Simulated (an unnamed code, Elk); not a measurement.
**SnO$_{2}$: computed DOS**

```
Sn O
1.0
     4.73735    0.00000    0.00000
     0.00000    4.73735    0.00000
     0.00000    0.00000    3.18640
Sn O
2 4
Cartesian
  0.0000 0.0000 0.0000
  2.3687 2.3687 1.5932
  1.4478 1.4478 0.0000
  0.9208 3.8165 1.5932
  3.2895 3.2895 0.0000
  3.8165 0.9208 1.5932
```

The cell comes from COD entry 2101853, which wasn't checked; take it as a given geometry.

Spin–orbit coupling is left out, though it moves levels of the heavy atoms by tenths of an eV or more.

All numbers below come from DFT, TB-mBJ exchange potential with LDA correlation, all-electron APW+lo, Dirac cores, scalar-relativistic bands (Elk 11.2.3 with local patches).

Sampling and basis: a Γ-centred 4×4×6 k mesh, Fermi–Dirac smearing of 0.0272 eV, R·Kmax = 7.5 on the mean sphere radius, lmax = 10, no spin polarisation; the unnamed code's LAPW agrees with Elk's plain run of this crystal within 0.15 eV in the gap (where the two part, Elk's levels and gaps are left out).

States per eV and cell, averaged over 0.4 eV, from -6.0 to 3.9 eV, with energies (bin centres) from the valence-band top; empty bins are left out. The partial columns, the largest 5 alone, are parts inside the muffin-tin spheres by angular momentum, or the part between the spheres (interstitial), summed over atoms of an element.

```
E (eV)  total   O p  interstitial  Sn p  Sn s  Sn d
  -5.9   2.05  0.79          0.82  0.04  0.32  0.02
  -5.5   1.52  0.61          0.60  0.04  0.21  0.02
  -5.1   1.05  0.44          0.41  0.03  0.12  0.01
  -4.7   1.29  0.60          0.52  0.08  0.06  0.01
  -4.3   2.53  1.22          1.03  0.16  0.05  0.03
  -3.9   2.93  1.45          1.18  0.18  0.04  0.03
  -3.6   4.25  2.19          1.66  0.25  0.05  0.04
  -3.2   4.33  2.29          1.66  0.24  0.03  0.05
  -2.8   3.46  1.89          1.31  0.15  0.02  0.06
  -2.4   3.19  1.79          1.19  0.11  0.01  0.06
  -2.0   3.67  2.19          1.23  0.09  0.02  0.09
  -1.6   5.78  3.53          1.92  0.09  0.02  0.15
  -1.2   6.98  4.48          2.25  0.03  0.01  0.17
  -0.9   9.82  6.52          3.05  0.02  0.01  0.16
  -0.5   4.31  2.91          1.32  0.01  0.00  0.04
  -0.1   0.48  0.33          0.14  0.00  0.00  0.00
   3.4   0.01  0.00          0.00  0.00  0.00  0.00
   3.8   0.03  0.00          0.01  0.00  0.01  0.00
```

(1) Which of the resolved shells contributes most in the top eV of the valence band?

Answers

(1) O p, with 67 % of all states there; Sn d follows with 1 %.

Wall-clock times with 6 atoms in the input: unnamed code, 96 s on 2 threads of Arm Neoverse V2. Each time covers all that its run computed. The hosts were shared, so the times are rough. The unnamed code was a development build.
